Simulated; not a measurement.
MgCr$_{2}$O$_{4}$, single point

System: MgCr$_{2}$O$_{4}$, an experimental structure (space group Fd-3m); the cell holds 14 atoms. Source: COD entry 9006180; it may be a high-temperature, high-pressure or metastable form.

Method: DFT, PBE, PAW, plane waves, scalar-relativistic.

Input:

```yaml
crystal:
  lattice:
    - [0.0, 4.16705, 4.16705]
    - [4.16705, 0.0, 4.16705]
    - [4.16705, 4.16705, 0.0]
  atoms:
    - { symbol: Mg, position: [0.75, 0.75, 0.75] }
    - { symbol: Mg, position: [0.5, 0.5, 0.5] }
    - { symbol: Cr, position: [0.125, 0.125, 0.125], spin: 3.0 }
    - { symbol: Cr, position: [0.625, 0.125, 0.125], spin: -3.0 }
    - { symbol: Cr, position: [0.125, 0.125, 0.625], spin: -3.0 }
    - { symbol: Cr, position: [0.125, 0.625, 0.125], spin: -3.0 }
    - { symbol: O, position: [0.8857, 0.8857, 0.8857] }
    - { symbol: O, position: [0.9071, 0.3643, 0.3643] }
    - { symbol: O, position: [0.8857, 0.8857, 0.3429] }
    - { symbol: O, position: [0.3643, 0.9071, 0.3643] }
    - { symbol: O, position: [0.3429, 0.8857, 0.8857] }
    - { symbol: O, position: [0.3643, 0.3643, 0.3643] }
    - { symbol: O, position: [0.8857, 0.3429, 0.8857] }
    - { symbol: O, position: [0.3643, 0.3643, 0.9071] }
magnetization:
  spin_polarized: true
hamiltonian:
  xc: pbe
  pseudopotentials: { kind: paw }
basis:
  ecutwfc: 420
kpoints:
  mp_grid: { grid: [3, 3, 3] }
scf:
  occupations: { method: gaussian, width: 0.05 }
  lower_state_search: "off"
  algorithm: density_mixing
  max_iter: 80
  mixing: { algorithm: anderson, ndim: 1, beta: 0.2, preconditioner: kerker }
  convergence: { dm_fallback: { after: 20 } }
output:
  forces: true
  stress: true
```

The run was started with:
```sh
dft run input.yaml --threads 2 --pin off --max-ram 5120MiB --backend cpu --events-out ev --progress --plain --runs-dir out
```

Program output, abridged:

```
Pseudopotentials: kind: paw
Pseudopotential: Mg, paw, valence charge 10, recommended cutoff 420 eV (normal), Mg.paw
Pseudopotential: Cr, paw, valence charge 14, recommended cutoff 420 eV (normal), Cr.paw
Pseudopotential: O, paw, valence charge 6, recommended cutoff 420 eV (normal), O.paw
Functional definition: PBE
Crystal: 14 atoms, lattice volume = 144.716 Å³
Basis set: ecut = 420 eV, 2741 PW (Γ), exchange–correlation on 80×80×80 points (8 copies of the dense FFT grid, shifted against one another)
Bands: 82, of which v1, the nominal top of the filled ones, is band 62 counted from 1 (61 counted from 0)
Symmetry: 12 space group operations
Space group: R-3m (ITA 166), of the structure as read, at distance tolerance 5.3e-5 Å
Magnetic group: BNS 166.97 (UNI 1327), of the structure as read, at distance tolerance 5.3e-5 Å
k-points: 6 of 27
Non-local potential: Mg, projectors of the file, l = 0: 3, l = 1: 2, l = 2: 1
Non-local potential: Cr, projectors of the file, l = 0: 3, l = 1: 2, l = 2: 3, l = 3: 1
Non-local potential: O, projectors of the file, l = 0: 2, l = 1: 2, l = 2: 1
Initial density: superposition of atomic densities (chi_scale 0.1, normalization cell, long waves kept (reshape's long-wave potential 0.01 eV rms))
Starting moments: Σ|m| = 12 μB on 4 of 14 sites
Initial wavefunctions: pseudopotential atomic-orbital guess
Functional: x = pbe(κ = 0.804, μ = 0.2195149727645171), c = pbe(β = 0.06672455060314922)
spin=Collinear: Kerker preconditioning applied to the charge; magnetization (m = ρ↑ − ρ↓) channel mixes plain (no charge-response kernel on spin).
SCF iter   1: F=—  HF=-21907.647557 eV  |F-HF|=—  |Δ(HF+E_count)|=         —  Δρ=4.86e-2 (↑4.25e-2 ↓4.86e-2)  dr2=4.15e0  dr2_m=1.38e0  M=-6.000 μB ∫|m|=11.935 μB  β_m=0.20  ethr=3.10e-3  ⟨swp⟩=5.9  Hψ=3893  notcnv=0  defer=3
SCF iter   2: F=—  HF=-21908.093015 eV  |F-HF|=—  |Δ(HF+E_count)|=   4.45e-1  Δρ=4.01e-2 (↑3.46e-2 ↓4.01e-2)  dr2=2.61e0  dr2_m=9.64e-1  M=-6.000 μB ∫|m|=11.982 μB  β_m=0.80  ethr=3.10e-3  ⟨swp⟩=2.0  Hψ=1260  notcnv=0  defer=110
Mixer restart at iter 2: flushing history
spin-set hold released at iteration 2 (the charge has settled, or the pull on large starting moments outlasts its swing): the magnetisation degrees of freedom join the quasi-Newton model from the next iteration; the mixer history was flushed
SCF iter   3: F=—  HF=-21908.655609 eV  |F-HF|=—  |Δ(HF+E_count)|=   5.63e-1  Δρ=2.39e-2 (↑2.17e-2 ↓2.39e-2)  dr2=1.84e0  dr2_m=6.76e-2  M=-6.000 μB ∫|m|=11.978 μB  β_m=0.80  ethr=2.10e-3  ⟨swp⟩=2.0  Hψ=984  notcnv=0  defer=120
SCF iter   4: F=—  HF=-21908.825788 eV  |F-HF|=—  |Δ(HF+E_count)|=   1.70e-1  Δρ=1.88e-2 (↑1.81e-2 ↓1.88e-2)  dr2=1.36e0  dr2_m=5.66e-3  M=-6.000 μB ∫|m|=11.965 μB  β_m=0.80  ethr=1.48e-3  ⟨swp⟩=1.0  Hψ=1140  notcnv=0  defer=120
SCF iter   5: F=—  HF=-21908.962440 eV  |F-HF|=—  |Δ(HF+E_count)|=   1.37e-1  Δρ=1.57e-2 (↑1.55e-2 ↓1.57e-2)  dr2=1.02e0  dr2_m=6.45e-4  M=-6.000 μB ∫|m|=11.954 μB  β_m=0.80  ethr=1.09e-3  ⟨swp⟩=1.0  Hψ=864  notcnv=0  defer=120
SCF iter   6: F=—  HF=-21909.063841 eV  |F-HF|=—  |Δ(HF+E_count)|=   1.01e-1  Δρ=1.33e-2 (↑1.33e-2 ↓1.33e-2)  dr2=7.88e-1  dr2_m=1.18e-4  M=-6.000 μB ∫|m|=11.948 μB  β_m=0.80  ethr=8.26e-4  ⟨swp⟩=1.0  Hψ=864  notcnv=0  defer=120
SCF iter   7: F=—  HF=-21909.134233 eV  |F-HF|=—  |Δ(HF+E_count)|=   7.04e-2  Δρ=1.14e-2 (↑1.14e-2 ↓1.14e-2)  dr2=6.13e-1  dr2_m=3.77e-5  M=-6.000 μB ∫|m|=11.943 μB  β_m=0.80  ethr=6.35e-4  ⟨swp⟩=1.0  Hψ=864  notcnv=0  defer=120
SCF iter   8: F=—  HF=-21909.181984 eV  |F-HF|=—  |Δ(HF+E_count)|=   4.78e-2  Δρ=9.82e-3 (↑9.80e-3 ↓9.82e-3)  dr2=4.81e-1  dr2_m=1.79e-5  M=-6.000 μB ∫|m|=11.940 μB  β_m=0.80  ethr=4.94e-4  ⟨swp⟩=1.0  Hψ=864  notcnv=0  defer=120
[... 4 iterations left out ...]
SCF iter  13: F=—  HF=-21909.270024 eV  |F-HF|=—  |Δ(HF+E_count)|=   7.79e-3  Δρ=4.86e-3 (↑4.86e-3 ↓4.86e-3)  dr2=1.60e-1  dr2_m=2.32e-6  M=-6.000 μB ∫|m|=11.932 μB  β_m=0.80  ethr=1.59e-4  ⟨swp⟩=1.0  Hψ=864  notcnv=0  defer=120
SCF iter  14: F=—  HF=-21909.275859 eV  |F-HF|=—  |Δ(HF+E_count)|=   5.83e-3  Δρ=4.27e-3 (↑4.26e-3 ↓4.27e-3)  dr2=1.30e-1  dr2_m=1.65e-6  M=-6.000 μB ∫|m|=11.931 μB  β_m=0.80  ethr=1.29e-4  ⟨swp⟩=1.0  Hψ=864  notcnv=0  defer=120
SCF iter  15: F=—  HF=-21909.280356 eV  |F-HF|=—  |Δ(HF+E_count)|=   4.50e-3  Δρ=3.76e-3 (↑3.75e-3 ↓3.76e-3)  dr2=1.07e-1  dr2_m=1.19e-6  M=-6.000 μB ∫|m|=11.930 μB  β_m=0.80  ethr=1.05e-4  ⟨swp⟩=1.0  Hψ=864  notcnv=0  defer=120
SCF iter  16: F=—  HF=-21909.283940 eV  |F-HF|=—  |Δ(HF+E_count)|=   3.58e-3  Δρ=3.32e-3 (↑3.32e-3 ↓3.32e-3)  dr2=8.76e-2  dr2_m=8.64e-7  M=-6.000 μB ∫|m|=11.929 μB  β_m=0.80  ethr=8.59e-5  ⟨swp⟩=1.0  Hψ=864  notcnv=0  defer=120
SCF iter  17: F=—  HF=-21909.286869 eV  |F-HF|=—  |Δ(HF+E_count)|=   2.93e-3  Δρ=2.94e-3 (↑2.94e-3 ↓2.94e-3)  dr2=7.23e-2  dr2_m=6.36e-7  M=-6.000 μB ∫|m|=11.928 μB  β_m=0.80  ethr=7.07e-5  ⟨swp⟩=1.0  Hψ=864  notcnv=0  defer=120
SCF iter  18: F=—  HF=-21909.289318 eV  |F-HF|=—  |Δ(HF+E_count)|=   2.45e-3  Δρ=2.61e-3 (↑2.61e-3 ↓2.61e-3)  dr2=5.99e-2  dr2_m=4.74e-7  M=-6.000 μB ∫|m|=11.928 μB  β_m=0.80  ethr=5.83e-5  ⟨swp⟩=1.0  Hψ=864  notcnv=0  defer=120
SCF iter  19: F=—  HF=-21909.291402 eV  |F-HF|=—  |Δ(HF+E_count)|=   2.08e-3  Δρ=2.33e-3 (↑2.33e-3 ↓2.33e-3)  dr2=4.98e-2  dr2_m=3.59e-7  M=-6.000 μB ∫|m|=11.927 μB  β_m=0.80  ethr=4.83e-5  ⟨swp⟩=1.0  Hψ=864  notcnv=0  defer=120
SCF iter  20: F=—  HF=-21909.293179 eV  |F-HF|=—  |Δ(HF+E_count)|=   1.78e-3  Δρ=2.08e-3 (↑2.08e-3 ↓2.08e-3)  dr2=4.15e-2  dr2_m=2.77e-7  M=-6.000 μB ∫|m|=11.927 μB  β_m=0.80  ethr=4.01e-5  ⟨swp⟩=1.0  Hψ=864  notcnv=0  defer=120
SCF iter  21: F=—  HF=-21909.294729 eV  |F-HF|=—  |Δ(HF+E_count)|=   1.55e-3  Δρ=1.86e-3 (↑1.86e-3 ↓1.86e-3)  dr2=3.46e-2  dr2_m=2.18e-7  M=-6.000 μB ∫|m|=11.926 μB  β_m=0.80  ethr=3.34e-5  ⟨swp⟩=1.0  Hψ=864  notcnv=0  defer=120
SCF iter  22: F=—  HF=-21909.296093 eV  |F-HF|=—  |Δ(HF+E_count)|=   1.36e-3  Δρ=1.67e-3 (↑1.67e-3 ↓1.67e-3)  dr2=2.90e-2  dr2_m=1.74e-7  M=-6.000 μB ∫|m|=11.926 μB  β_m=0.80  ethr=2.79e-5  ⟨swp⟩=1.0  Hψ=864  notcnv=0  defer=120
WARN: density mixing stalled (dr2 = 2.90e-2 eV after 22 iterations); switching to direct minimisation
SCF iter  23: F=—  HF=-21909.296377 eV  |F-HF|=—  |Δ(HF+E_count)|=   2.83e-4  Δρ=1.51e-3 (↑1.51e-3 ↓1.51e-3)  dr2=2.43e-2  dr2_m=1.43e-7  M=-6.000 μB ∫|m|=11.926 μB  ethr=8.06e-7  ⟨swp⟩=7.7  Hψ=4188  notcnv=0
Mixer restart at iter 23: flushing history
SCF iter  24: F=—  HF=-21909.305675 eV  |F-HF|=—  |Δ(HF+E_count)|=   9.30e-3  Δρ=7.46e-4 (↑7.38e-4 ↓7.46e-4)  dr2=4.30e-3  dr2_m=3.81e-6  M=-6.000 μB ∫|m|=11.919 μB  ethr=8.06e-7  ⟨swp⟩=5.6  Hψ=5776  notcnv=0
SCF iter  25: F=—  HF=-21909.304630 eV  |F-HF|=—  |Δ(HF+E_count)|=   1.05e-3  Δρ=4.78e-4 (↑4.78e-4 ↓4.48e-4)  dr2=1.76e-3  dr2_m=1.11e-5  M=-6.000 μB ∫|m|=11.919 μB  ethr=8.06e-7  ⟨swp⟩=5.2  Hψ=5179  notcnv=0
SCF iter  26: F=—  HF=-21909.304345 eV  |F-HF|=—  |Δ(HF+E_count)|=   2.85e-4  Δρ=1.05e-4 (↑9.90e-5 ↓1.05e-4)  dr2=8.14e-5  dr2_m=1.33e-6  M=-6.000 μB ∫|m|=11.920 μB  ethr=8.06e-7  ⟨swp⟩=4.3  Hψ=3330  notcnv=0
SCF iter  27: F=—  HF=-21909.304327 eV  |F-HF|=—  |Δ(HF+E_count)|=   1.77e-5  Δρ=3.07e-5 (↑2.70e-5 ↓3.07e-5)  dr2=5.16e-6  dr2_m=1.29e-8  M=-6.000 μB ∫|m|=11.920 μB  ethr=6.57e-8  ⟨swp⟩=3.3  Hψ=2811  notcnv=0
SCF iter  28: F=—  HF=-21909.304325 eV  |F-HF|=—  |Δ(HF+E_count)|=   1.35e-6  Δρ=3.91e-6 (↑3.24e-6 ↓3.91e-6)  dr2=6.09e-8  dr2_m=9.31e-10  M=-6.000 μB ∫|m|=11.920 μB  ethr=8.06e-11  ⟨swp⟩=4.0  Hψ=3563  notcnv=0
SCF iter  29: F=-21909.304325 eV  HF=-21909.304325 eV  |F-HF|=1.46e-9  |Δ(HF+E_count)|=   1.69e-8  Δρ=6.56e-7 (↑6.25e-7 ↓6.56e-7)  dr2=1.32e-9  dr2_m=8.06e-11  M=-6.000 μB ∫|m|=11.920 μB  ethr=4.91e-11  ⟨swp⟩=1.8  Hψ=2648  notcnv=0
SCF 1 converged in 29 iterations: F = -21909.304325 eV  dr2 = 1.32e-9
  greatest PAW one-centre occupation: 1.000 electrons in one spin orbital (limit 2), on the Mg atom at site 1 (counted from 0), in its partial waves of l = 0
this state was not tested for a lower state beside it, because a direct minimisation reached the state, and no test of it is asked (direct_minimisation; see scf.lower_state_search)
SCF converged after 29 iterations
Magnetization: -6.0000 μB (59.0000 up, 65.0000 down)
Absolute magnetization: 11.9432 μB (∫|ρ↑−ρ↓|, with the PAW one-centre terms)
Spin contamination: 2.8498 ħ² per cell (⟨S²⟩ above its minimum at these occupations)
Per-site moments (μB) at R_I (Å): [(-0.0031, 0.8080), (-0.0031, 0.8080), (2.2918, 0.8243), (-2.3800, 0.8243), (-2.3800, 0.8243), (-2.3800, 0.8243), (-0.0210, 0.8080), (-0.0073, 0.8080), (-0.0073, 0.8080), (-0.0073, 0.8080), (-0.0073, 0.8080), (-0.0210, 0.8080), (-0.0073, 0.8080), (-0.0073, 0.8080)]
Free energy (F): -21909.304325 eV
Harris-Foulkes:  -21909.304325 eV  (|F-HF|=1.46e-9)
Internal energy: -21909.304325 eV  (E = F + TS)
E sigma→0 (E₀):  -21909.304325 eV
Fermi energy:    11.684104 eV
--- Per-component energies (eV) ---
  E_band       = -1572.752076
  E_kinetic    = 2925.442669
  E_local      = -12284.612543  (includes V_loc(G=0)·N_el)
  E_nonlocal   = 898.661434
  E_hartree    = 4862.824109
  E_xc         = -1206.878921
  E_vxc        = -1540.423331  (∫ρ·V_xc dr)
  E_paw        = -6633.065454  (= ΣΔE_a)
  E_vpaw       = -1297.486978  (= ΣTr[D̂ρ^β])
  E_aug_tail   = 0.021306  (compensation charges beyond the density's cutoff)
  E_ewald      = -10471.696925
  E_smearing   = -0.000000  (= −TS)
  E_closure    = -0.000000  (closes the sum)
  Σ components = -21909.304325   (vs F -21909.304325, Δ=0.00e0)
--- Forces (eV/Å), atoms counted from 1 ---
  atom   1  Mg    -0.01420942    -0.01420942    -0.01420942
  atom   2  Mg     0.01420942     0.01420942     0.01420942
  atom   3  Cr     0.00000000    -0.00000000     0.00000000
  atom   4  Cr     0.00000000    -0.00000000    -0.00000000
  atom   5  Cr     0.00000000    -0.00000000     0.00000000
  atom   6  Cr     0.00000000     0.00000000    -0.00000000
  atom   7  O      0.16042947     0.16042947     0.16042947
  atom   8  O      0.03432111     0.03789453     0.03789453
  atom   9  O     -0.03789453    -0.03789453    -0.03432111
  atom  10  O      0.03789453     0.03432111     0.03789453
  atom  11  O     -0.03432111    -0.03789453    -0.03789453
  atom  12  O     -0.16042947    -0.16042947    -0.16042947
  atom  13  O     -0.03789453    -0.03432111    -0.03789453
  atom  14  O      0.03789453     0.03789453     0.03432111
  max |Σ_I F_I| component: 3.47e-17 eV/Å
--- Stress (GPa, compression-positive) ---
        3.926242      -1.366393      -1.366393
       -1.366393       3.926242      -1.366393
       -1.366393      -1.366393       3.926242
  P = ⅓ Tr σ = 3.9262 GPa (39.262 kbar)
--- Band table (eV; the first three rows and the last of 12) ---
k-point 0 ↑: bands = ["-63.6381", "-63.6378", "-62.0090", "-58.9904", "-58.9715", "-58.9715", "-33.4670", "-33.3219", "-33.3219", "-30.6061", "-30.4676", "-30.4676", "-30.4324", "-30.4032", "-30.4032", "-30.4021", "-30.4020", "-30.4020", "-30.3908", "-30.3806", "-30.3806", "-30.3308", "-30.3308", "-30.2976", "-8.9273", "-7.6794", "-7.6794", "-7.6731", "-7.6201", "-7.4464", "-7.4464", "-7.4350", "3.3034", "4.0964", "4.0964", "4.1283", "4.7810", "5.2849", "5.2849", "5.9224", "5.9224", "6.4387", "6.4387", "6.5865", "6.6429", "6.6890", "6.6890", "7.0536", "7.0536", "7.0743", [...]
k-point 1 ↑: bands = ["-63.6381", "-63.6379", "-62.0090", "-58.9864", "-58.9755", "-58.9715", "-33.4662", "-33.3218", "-33.3215", "-30.5704", "-30.4821", "-30.4537", "-30.4235", "-30.4057", "-30.4042", "-30.4037", "-30.4025", "-30.4009", "-30.3919", "-30.3824", "-30.3721", "-30.3583", "-30.3397", "-30.3100", "-8.6652", "-7.9027", "-7.6783", "-7.6561", "-7.6509", "-7.4989", "-7.4728", "-7.4618", "3.8282", "4.5309", "4.5599", "4.6837", "4.9448", "5.2305", "5.2329", "5.6864", "5.7990", "6.1704", "6.3060", "6.3135", "6.4180", "6.5901", "6.5932", "6.6068", "7.0105", "7.0265", [...]
k-point 2 ↑: bands = ["-63.6381", "-63.6379", "-62.0090", "-58.9865", "-58.9755", "-58.9715", "-33.4654", "-33.3216", "-33.3213", "-30.5716", "-30.4815", "-30.4544", "-30.4240", "-30.4059", "-30.4050", "-30.4015", "-30.4010", "-30.4006", "-30.3943", "-30.3827", "-30.3730", "-30.3578", "-30.3396", "-30.3101", "-8.5730", "-7.9239", "-7.6791", "-7.6430", "-7.6366", "-7.5760", "-7.4933", "-7.4874", "3.9922", "4.4975", "4.7647", "4.8020", "4.9690", "5.2391", "5.4181", "5.5758", "5.9745", "6.0231", "6.0732", "6.4535", "6.5032", "6.6225", "6.6731", "6.7864", "6.8071", "6.8941", [...]
k-point 5 ↓: bands = ["-63.6414", "-63.6413", "-61.9214", "-61.9116", "-61.9080", "-59.1803", "-33.4064", "-33.3356", "-33.3144", "-33.2821", "-33.2646", "-33.2542", "-33.2369", "-33.2227", "-33.2028", "-30.7324", "-30.5417", "-30.5411", "-30.4080", "-30.4062", "-30.4058", "-30.4055", "-30.4041", "-30.4036", "-8.4128", "-8.1283", "-7.8665", "-7.7166", "-7.6698", "-7.5303", "-7.5177", "-7.5166", "4.1696", "4.4790", "4.7249", "4.8083", "4.9491", "5.0596", "5.2066", "5.3299", "5.4820", "5.5565", "5.8395", "6.0269", "6.1130", "6.3210", "6.4031", "6.6199", "6.6452", "6.6839", [...]
```

The log names the space group R-3m, not the crystal's Fd-3m, as the starting moments make like atoms unequal.

A semilocal functional without U tends to delocalise d and f electrons, and can give a metal where the real compound is an insulator. Gaps of semilocal functionals run low against measured ones. Only one magnetic start was run, with no search, so the state need not be the lowest.

The run took 29 s on 2 threads of Arm Neoverse V2, on a shared host, peak memory 0.75 GiB.
